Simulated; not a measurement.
## Gradients around a point defect in AlN with Ba replacing Al

Defect: Ba replacing Al, cell charge -1, 48 atoms; a supercell of AlN (wurtzite type, P6_3mc) built from an entry of the Crystallography Open Database (COD), with the ions relaxed around the defect (PBE).

```
Ba Al N
1.0
     9.33900    0.00000    0.00000
    -3.11300    5.39187    0.00000
     0.00000    0.00000    9.96200
Ba Al N
1 23 24
Cartesian
  -0.1135 1.7774 0.1844
  0.0054 1.7997 4.8009
  -1.4838 4.5408 -0.0919
  -1.5656 4.4829 5.0238
  3.1017 1.7589 -0.0317
  3.1545 1.8027 4.9904
  1.5791 4.5570 -0.0583
  1.6108 4.5396 4.9877
  6.1927 1.7814 -0.0482
  6.1927 1.8227 4.9846
  4.6099 4.4332 -0.0542
  4.6672 4.4344 4.9831
  1.6125 0.8707 2.6439
  1.5698 0.9004 7.3714
  0.0183 3.6599 2.6423
  0.0224 3.6251 7.3648
  4.6777 0.9061 2.4459
  4.6730 0.9128 7.4943
  3.1091 3.5870 2.4516
  3.1232 3.5914 7.4820
  7.7313 0.8570 2.6552
  7.7357 0.8658 7.3345
  6.2534 3.6045 2.4342
  6.2312 3.5918 7.4732
  -0.0005 1.7965 2.6432
  -0.0152 1.7982 6.8200
  -1.5168 4.5104 1.8720
  -1.5918 4.4722 6.8592
  3.0907 1.7847 1.8906
  3.1476 1.8182 6.8505
  1.5487 4.4866 1.8767
  1.6233 4.5318 6.8517
  6.2672 1.7890 1.8756
  6.1835 1.8334 6.8414
  4.6778 4.5107 1.8735
  4.6824 4.4277 6.8419
  1.6426 0.8582 4.5067
  1.7593 0.8172 9.1866
  0.0282 3.6961 4.5090
  0.0678 3.8836 9.1735
  4.6849 0.9205 4.3341
  4.6590 0.9623 9.3851
  3.1130 3.5789 4.3422
  3.0720 3.5267 9.3820
  7.6924 0.8363 4.5182
  7.4020 0.6562 9.1277
  6.2432 3.6010 4.3298
  6.2535 3.6051 9.3874
```

Atom numbers follow the list; atoms alike are taken as one site, whose name carries the number of the first.

The defect sits at fractional position (0.0977, 0.3296, 0.0185).

All values are calculated (DFT, PBE, plane waves and PAW, scalar-relativistic, 420 eV cutoff, Γ-centred 3×4×2 k-points, Fermi–Dirac smearing 0.01 eV, cell charge -1), not measured.

Conventions: |V_zz| ≥ |V_yy| ≥ |V_xx|, η = (V_xx − V_yy)/V_zz, C_Q = eQV_zz/h.

Moments used: Q(137Ba) = 236.0 mb; Q(14N) = 20.44 mb; Q(27Al) = 146.6 mb.

The last gradient column comes from a run on the pure host: its own cell of 4 atoms at the same lattice, PBE, 12×12×7 k-points, ions relaxed with PBE. Small differences can come from the two k-meshes. Its pressure is 4 GPa.

Q: What gradients do the nuclei at and around the defect feel?

A: The run is not spin-polarised.

```csv
site,atoms alike,distance (Å),to the next image (Å),V_zz (10²¹ V/m²),η,C_Q (MHz),V_zz (η) in the pure host
Ba,1,0.00,6.23,-18.40,0.61,-105,Al 0.48 (0.00)
N38,1,2.31,4.70,-3.35,0.23,-1.65,-0.017 (0.00)
N40,1,2.33,4.75,-3.44,0.06,-1.70,-0.017 (0.00)
N46,1,2.37,6.22,-3.08,0.05,-1.52,-0.017 (0.00)
N25,1,2.46,6.66,-3.02,0.09,-1.49,-0.017 (0.00)
Al21,1,3.03,6.88,-1.38,0.16,-4.89,0.48 (0.00)
Al9,1,3.04,5.39,2.10,0.19,7.45,0.48 (0.00)
Al3,1,3.10,3.17,2.94,0.09,10.4,0.48 (0.00)
Al15,1,3.10,5.37,-1.49,0.17,-5.28,0.48 (0.00)
Al6,1,5.81,6.10,0.57,0.14,2.02,0.48 (0.00)
N41,1,6.21,6.37,-0.54,0.44,-0.268,-0.017 (0.00)
```

The nearest sites are listed, then the nearest (where missing) and the farthest of each element: 11 of 48 sites, with |V_zz| up to 2.10 on the others.

Against the pure host, among the host's own atoms, the gradient tensor moves most on N40 at 2.33 Å, by 3.45 along its most changed direction (V_zz from -0.017 to -3.44); on N41, the farthest listed (6.21 Å), it moves by 0.55. On Al21, Al15 and Al6 the largest value lies along another axis than in the host, so the two V_zz can't be compared directly.

The impurity has 4 N at 2.31–2.46 Å; also 1 N at 3.33 Å.

The defect repeats with the cell of 48 atoms, so it feels its images. Al3, Al6 and N41 lie about as near to a second image as to the first, so V_zz and η there (zeros too) aren't those beside a lone defect. The shape of the repeated cell lowers the symmetry of the defect's site from 3m to 1, so η and the spread among like neighbours partly reflect the cell. A uniform background compensates the cell's charge. Without spin–orbit coupling (the program notes it for Ba) the gradients can shift by some per cent, and by up to a factor of two, as the program warns. The cell keeps the host's lattice, and with the defect in it the PBE pressure is 10 GPa (in a charged cell this depends on the convention for the mean potential).

Timing: of two timed runs behind this (inputs of 4 to 48 atoms), the shorter took 25 s of wall time and the longer 15 min, on one thread of AMD EPYC 7R43 (Zen 3) or Arm Neoverse N1. Launch command: `dft run input.yaml --threads 1 --pin off --max-ram 3072MiB --backend cpu --events-out ev --progress --plain --runs-dir out`. The machines were shared, and the program was a development build.
